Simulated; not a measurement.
A plane-wave DFT run (scalar-relativistic PAW potentials unless the input names others): input and command.

```yaml
crystal:
  lattice:
    - [6.8670117806, 0.0, 0.0]
    - [0.0, 6.9246167299, 0.0]
    - [0.0, 0.0, 13.6451251194]
  atoms:
    - { symbol: Bi, position: [0.3734447598, 0.5388560604, 0.1856148695] }
    - { symbol: Bi, position: [0.6411308764, 0.8069906357, 0.0641160968] }
    - { symbol: Bi, position: [0.1411308764, 0.8069906357, 0.4358839032] }
    - { symbol: Bi, position: [0.8734447598, 0.9611439396, 0.8143851305] }
    - { symbol: Bi, position: [0.3588691236, 0.3069906357, 0.4358839032] }
    - { symbol: Bi, position: [0.8734447598, 0.5388560604, 0.3143851305] }
    - { symbol: Bi, position: [0.6265552402, 0.4611439396, 0.8143851305] }
    - { symbol: Bi, position: [0.6265552402, 0.0388560604, 0.3143851305] }
    - { symbol: Bi, position: [0.3734447598, 0.9611439396, 0.6856148695] }
    - { symbol: Bi, position: [0.1265552402, 0.0388560604, 0.1856148695] }
    - { symbol: Bi, position: [0.8588691236, 0.3069906357, 0.0641160968] }
    - { symbol: Bi, position: [0.1265552402, 0.4611439396, 0.6856148695] }
    - { symbol: Bi, position: [0.1411308764, 0.6930093643, 0.9358839032] }
    - { symbol: Bi, position: [0.8588691236, 0.1930093643, 0.5641160968] }
    - { symbol: Bi, position: [0.3588691236, 0.1930093643, 0.9358839032] }
    - { symbol: Bi, position: [0.6411308764, 0.6930093643, 0.5641160968] }
    - { symbol: Pt, position: [0.5036180518, 0.6660340495, 0.3705768668] }
    - { symbol: Pt, position: [0.5036180518, 0.8339659505, 0.8705768668] }
    - { symbol: Pt, position: [0.4963819482, 0.3339659505, 0.6294231332] }
    - { symbol: Pt, position: [0.0036180518, 0.8339659505, 0.6294231332] }
    - { symbol: Pt, position: [0.0036180518, 0.6660340495, 0.1294231332] }
    - { symbol: Pt, position: [0.9963819482, 0.3339659505, 0.8705768668] }
    - { symbol: Pt, position: [0.4963819482, 0.1660340495, 0.1294231332] }
    - { symbol: Pt, position: [0.9963819482, 0.1660340495, 0.3705768668] }
basis:
  ecutwfc: 420
kpoints:
  mp_grid: { grid: [6, 6, 4] }
hamiltonian:
  xc: pbe
scf:
  occupations: { method: gaussian, width: 0.1 }
  conv_thr: 60
  max_iter: 100
output:
  forces: true
  eigenvalues: true
  stress: true
```

```bash
dft run input.yaml --threads 4 --pin off --max-ram 10240MiB --backend cpu --events-out ev --progress --plain --runs-dir out
```

Problem. Will this input run?

Solution. The program refuses it, because of a keyword of another program (scf.conv_thr: not typed → 60). Without that key it is accepted.

Abridged log:
```
Error: YAML parse error: error: line 39 column 3: unknown field `conv_thr`, expected one of max_iter, algorithm, n_extra_bands, self_checks, convergence, lower_state_search, omitted_lower_state_checks, lower_solution_reach, mixing, occupations, eigensolver, initial_density, exx
  --> <input>:39:3
   |
37 | scf:
38 |   occupations: { method: gaussian, width: 0.1 }
39 |   conv_thr: 60
   |   ^ unknown field `conv_thr`, expected one of max_iter, algorithm, n_extra_bands, self_checks, convergence, lower_state_search, omitted_lower_state_checks, lower_solution_reach, mixing, occupations, eigensolver, initial_density, exx
40 |   max_iter: 100
41 | output:
   |
```